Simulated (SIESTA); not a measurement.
CrB2:

```
CELL_PARAMETERS angstrom
2.97000 0.00000 0.00000
-1.48500 2.57210 0.00000
0.00000 0.00000 3.07000
ATOMIC_POSITIONS crystal
Cr 0.00000 0.00000 0.00000
B 0.66667 0.33333 0.50000
B 0.33333 0.66667 0.50000
```

* Program: SIESTA 5.4.2
* Task: single point
* Functional: PBE
* Potentials or basis: PseudoDojo 0.4 standard (PBE files)
* Basis: DZP (energy shift 0.003 Ry; two zetas on semicore shells)
* Grid cutoff: 800 Ry
* Energy shift: 0.003 Ry
* k mesh: 10 × 10 × 9
* Occupations: fermi-dirac, width 0.05 eV
* Spin: collinear spin, ferromagnetic start
* Starting moments: [3.0, 0.0, 0.0] μB

On this cell: pressure -0.8 GPa; largest force under 0.003 eV/Å; net moment 1.47 μB per cell; site moments Cr +1.61; B -0.07 μB; band gap on the k mesh none (metal or under the smearing width).

The same run follows on a disturbed copy (atoms moved at random, drawn with an rms of 0.05 Å):

```xyz
3
Lattice="2.9700 0.0000 0.0000 -1.4850 2.5721 0.0000 0.0000 0.0000 3.0700" Properties=species:S:1:pos:R:3 pbc="T T T"
Cr   -0.0009    0.0522    0.0087
B     1.4756    0.8775    1.4885
B     0.0186    1.6813    1.5774
```

Problem. What does the disturbed cell give?

Solution. The energy (extrapolated to zero smearing) moves by +21.4 meV/atom; pressure 0.0 GPa; largest force 1.340 eV/Å; net moment 1.49 μB per cell; site moments Cr +1.64; B -0.07 μB; band gap on the k mesh none (metal or under the smearing width).

Forces on the atoms (eV/Å):
```
Cr   0.041 -0.544 -0.085
B    0.550 -0.609  0.428
B   -0.590  1.153 -0.342
```

Stress tensor (GPa, compression positive):
```
 4.97 -1.71  0.05
-1.71  0.32 -0.06
 0.05 -0.06 -5.33
```

Caveats: the basis of atomic orbitals isn't converged, which shifts pressures, moduli and gaps; a cell with one magnetic atom can't hold antiferromagnetic order, which such compounds often take.

Of two timed runs behind this (PBE single point; inputs of 3 atoms), the shorter needed 8 min of wall time and the longer 8.2 min, on one thread of Intel Xeon 6975P-C (Granite Rapids). Launch command: `siesta CrB2.fdf > CrB2.out 2>&1`. The hosts were shared with other jobs.
